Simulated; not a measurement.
A relaxation computed with an electronic-structure code, from input to last step.

```yaml
crystal:
  lattice:
    - [2.522705678, -1.9982143001, 0.2287269943]
    - [2.522705678, 1.9982143001, 0.2287269943]
    - [-1.0149643578, 0.0, 5.4773206536]
  atoms:
    - { symbol: Ag, position: [0.0, 0.5, 0.0] }
    - { symbol: Ag, position: [0.5, 0.0, 0.5] }
    - { symbol: O, position: [0.9652807435, 0.0347192565, 0.25] }
    - { symbol: O, position: [0.0347192565, 0.9652807435, 0.75] }
basis:
  ecutwfc: 500
kpoints:
  mp_grid: { grid: [14, 14, 8] }
hamiltonian:
  xc: r2scan
scf:
  occupations: { method: gaussian, width: 0.1 }
output:
  forces: true
  stress: true
  eigenvalues: true
relax:
  adjacent_minimum: "off"
  f_tol: 0.005
  max_steps: 80
  cell: { stress_tol: 0.05 }
```

```bash
dft run input.yaml --threads 1 --pin off --max-ram 2560MiB --backend cpu --events-out ev --progress --plain --runs-dir out
```

Computed with DFT r2SCAN, scalar-relativistic, plane waves, PAW.

Of 15 frames 10 are shown, positions in Å and forces in eV/Å; the SCF threshold varies from step to step. Steps run on the plane waves of an earlier cell, with a Pulay correction in the pressure. The basis is chosen afresh for the last frame, the zero of the energies, and at times for earlier ones too; energy and pressure can step there, also at an unchanged geometry. Where two frames share a geometry here, they differ by under 2 meV/atom and 0.3 GPa.

```xyz
4
Lattice="2.5227 -1.9982 0.2287 2.5227 1.9982 0.2287 -1.0150 0.0000 5.4773" Properties=species:S:1:pos:R:3:forces:R:3 pbc="T T T" step=1 free_energy_over_end_meV_per_atom=2.91 pressure_GPa=0.30
Ag    1.2614    0.9991    0.1144    0.0000    0.0000    0.0000
Ag    0.7539   -0.9991    2.8530    0.0000    0.0000    0.0000
O     2.2690   -1.8595    1.5981    0.0000    0.0165    0.0000
O     1.7615    1.8595    4.3367    0.0000   -0.0165    0.0000
4
Lattice="2.5019 -2.0459 0.2349 2.5019 2.0459 0.2349 -0.9920 0.0000 5.4647" Properties=species:S:1:pos:R:3:forces:R:3 pbc="T T T" step=3 free_energy_over_end_meV_per_atom=2.40 pressure_GPa=-0.42
Ag    1.2509    1.0229    0.1174    0.0000    0.0000    0.0000
Ag    0.7549   -1.0229    2.8498    0.0000    0.0000    0.0000
O     2.2539   -1.9161    1.6011    0.0000   -0.0094    0.0000
O     1.7579    1.9161    4.3334    0.0000    0.0094    0.0000
4
Lattice="2.4592 -2.1065 0.2443 2.4592 2.1065 0.2443 -0.9537 0.0000 5.4566" Properties=species:S:1:pos:R:3:forces:R:3 pbc="T T T" step=4 free_energy_over_end_meV_per_atom=1.93 pressure_GPa=-0.62
Ag    1.2296    1.0532    0.1222    0.0000    0.0000    0.0000
Ag    0.7528   -1.0532    2.8505    0.0000    0.0000    0.0000
O     2.2208   -1.9959    1.6085    0.0000   -0.0194    0.0000
O     1.7439    1.9959    4.3368    0.0000    0.0194    0.0000
4
Lattice="2.3529 -2.2131 0.2706 2.3529 2.2131 0.2706 -0.8554 0.0000 5.4733" Properties=species:S:1:pos:R:3:forces:R:3 pbc="T T T" step=6 free_energy_over_end_meV_per_atom=1.12 pressure_GPa=-0.31
Ag    1.1764    1.1066    0.1353    0.0000    0.0000    0.0000
Ag    0.7487   -1.1066    2.8719    0.0000    0.0000    0.0000
O     2.1390   -2.1581    1.6389    0.0000    0.0040    0.0000
O     1.7113    2.1581    4.3756    0.0000   -0.0040    0.0000
4
Lattice="2.3453 -2.2161 0.2864 2.3453 2.2161 0.2864 -0.8185 0.0000 5.4783" Properties=species:S:1:pos:R:3:forces:R:3 pbc="T T T" step=7 free_energy_over_end_meV_per_atom=0.99 pressure_GPa=-0.11
Ag    1.1727    1.1080    0.1432    0.0000    0.0000    0.0000
Ag    0.7634   -1.1080    2.8824    0.0000    0.0000    0.0000
O     2.1407   -2.1798    1.6560    0.0000    0.0035    0.0000
O     1.7315    2.1798    4.3952    0.0000   -0.0035    0.0000
4
Lattice="2.3499 -2.2004 0.3127 2.3499 2.2004 0.3127 -0.7649 0.0000 5.4969" Properties=species:S:1:pos:R:3:forces:R:3 pbc="T T T" step=9 free_energy_over_end_meV_per_atom=0.87 pressure_GPa=0.00
Ag    1.1750    1.1002    0.1564    0.0000    0.0000    0.0000
Ag    0.7925   -1.1002    2.9048    0.0000    0.0000    0.0000
O     2.1587   -2.1917    1.6869    0.0000   -0.0019    0.0000
O     1.7763    2.1917    4.4354    0.0000    0.0019    0.0000
4
Lattice="2.3536 -2.1965 0.3140 2.3536 2.1965 0.3140 -0.7634 0.0000 5.4959" Properties=species:S:1:pos:R:3:forces:R:3 pbc="T T T" step=10 free_energy_over_end_meV_per_atom=0.87 pressure_GPa=0.03
Ag    1.1768    1.0983    0.1570    0.0000    0.0000    0.0000
Ag    0.7951   -1.0983    2.9050    0.0000    0.0000    0.0000
O     2.1628   -2.1886    1.6880    0.0000   -0.0016    0.0000
O     1.7811    2.1886    4.4360    0.0000    0.0016    0.0000
4
Lattice="2.3176 -2.2370 0.3122 2.3176 2.2370 0.3122 -0.7530 0.0000 5.4961" Properties=species:S:1:pos:R:3:forces:R:3 pbc="T T T" step=12 free_energy_over_end_meV_per_atom=0.10 pressure_GPa=-0.05
Ag    1.1588    1.1185    0.1561    0.0000    0.0000    0.0000
Ag    0.7823   -1.1185    2.9041    0.0000    0.0000    0.0000
O     2.1293   -2.2342    1.6862    0.0000    0.0013    0.0000
O     1.7529    2.2342    4.4343    0.0000   -0.0013    0.0000
4
Lattice="2.2841 -2.2744 0.3082 2.2841 2.2744 0.3082 -0.7478 0.0000 5.4921" Properties=species:S:1:pos:R:3:forces:R:3 pbc="T T T" step=13 free_energy_over_end_meV_per_atom=0.06 pressure_GPa=-0.08
Ag    1.1421    1.1372    0.1541    0.0000    0.0000    0.0000
Ag    0.7682   -1.1372    2.9002    0.0000    0.0000    0.0000
O     2.0972   -2.2734    1.6812    0.0000    0.0032    0.0000
O     1.7233    2.2734    4.4273    0.0000   -0.0032    0.0000
4
Lattice="2.2841 -2.2729 0.3083 2.2841 2.2729 0.3083 -0.7476 0.0000 5.4924" Properties=species:S:1:pos:R:3:forces:R:3 pbc="T T T" step=15 free_energy_over_end_meV_per_atom=0.00 pressure_GPa=-0.01
Ag    1.1421    1.1365    0.1541    0.0000    0.0000    0.0000
Ag    0.7682   -1.1365    2.9003    0.0000    0.0000    0.0000
O     2.0972   -2.2718    1.6814    0.0000    0.0019    0.0000
O     1.7234    2.2718    4.4276    0.0000   -0.0019    0.0000
```

It took 20 min on 1 thread of Arm Neoverse V1, on a shared host, peak memory 1 GiB.

Spin polarisation was left out, and a magnetic state may lie lower.